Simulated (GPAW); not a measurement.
Crystal: PtS2.

```
Pt S
1.0
     3.54320    0.00000    0.00000
    -1.77160    3.06850    0.00000
     0.00000    0.00000    5.03880
Pt S
1 2
Direct
  0.00000 0.00000 0.00000
  0.66667 0.33333 0.77300
  0.33333 0.66667 0.22700
```

| Item | Value |
| --- | --- |
| Program | GPAW 26.7.0 |
| Task | relaxation of cell and atoms |
| Functional | revPBE |
| Dispersion | D4 |
| Potentials or basis | the program's PAW data sets (release 1.2.1) made for this functional |
| Cutoff | 600 eV |
| Basis | pw |
| k mesh | 9 × 9 × 5 |
| Occupations | fermi-dirac, width 0.05 eV |
| Spin | no spin polarisation |

At the start: pressure 6.7 GPa; volume 18.26 Å³/atom.

Where does the relaxation end?

Over 15 steps the energy falls by 74.4 meV/atom and the volume is 16.55 Å³/atom (-9.3 %); space group P-3m1 (No. 164, to 0.05 Å).

Step by step:
| step | energy change (eV) | largest force (eV/Å) | pressure (GPa) | volume (Å³) |
| --- | --- | --- | --- | --- |
| 1 | 0.0000 | 1.4418 | 6.69 | 54.78 |
| 2 | -0.0685 | 0.9729 | 3.12 | 55.38 |
| 3 | -0.1180 | 0.2657 | -1.86 | 56.16 |
| 4 | -0.1231 | 0.1606 | -2.38 | 56.08 |
| 5 | -0.1384 | 0.0817 | -2.98 | 55.33 |
| 6 | -0.1509 | 0.1920 | -2.37 | 54.16 |
| 7 | -0.1598 | 0.1566 | -0.77 | 52.93 |
| 8 | -0.1648 | 0.0521 | 0.49 | 52.30 |
| 9 | -0.1714 | 0.0874 | 1.71 | 51.71 |
| 10 | -0.1836 | 0.2540 | 2.99 | 50.83 |
| 11 | -0.2031 | 0.3736 | 3.82 | 49.51 |
| 12 | -0.2157 | 0.2846 | 2.57 | 49.13 |
| 13 | -0.2222 | 0.1209 | 0.56 | 49.62 |
| 14 | -0.2232 | 0.0101 | 0.03 | 49.63 |
| 15 | -0.2232 | 0.0001 | -0.02 | 49.66 |

Final structure:
```yaml
crystal:
  lattice:
    - [3.57677, -0.00001, 0.00000]
    - [-1.78839, 3.09757, 0.00000]
    - [0.00000, 0.00000, 4.48270]
  atoms:
    - { symbol: Pt, position: [0.00000, 0.00000, 0.00000] }
    - { symbol: S, position: [0.66667, 0.33333, 0.73042] }
    - { symbol: S, position: [0.33333, 0.66667, 0.26958] }
```

Caveat: the real-space grid changes only in steps as the cell moves; pairwise dispersion overbinds metals, which lowers pressure and volume.

The revPBE+D4 cell relaxation behind this (3 atoms in its input) took 19 min of wall time on one thread of Arm Neoverse V1. The host was shared with other jobs.
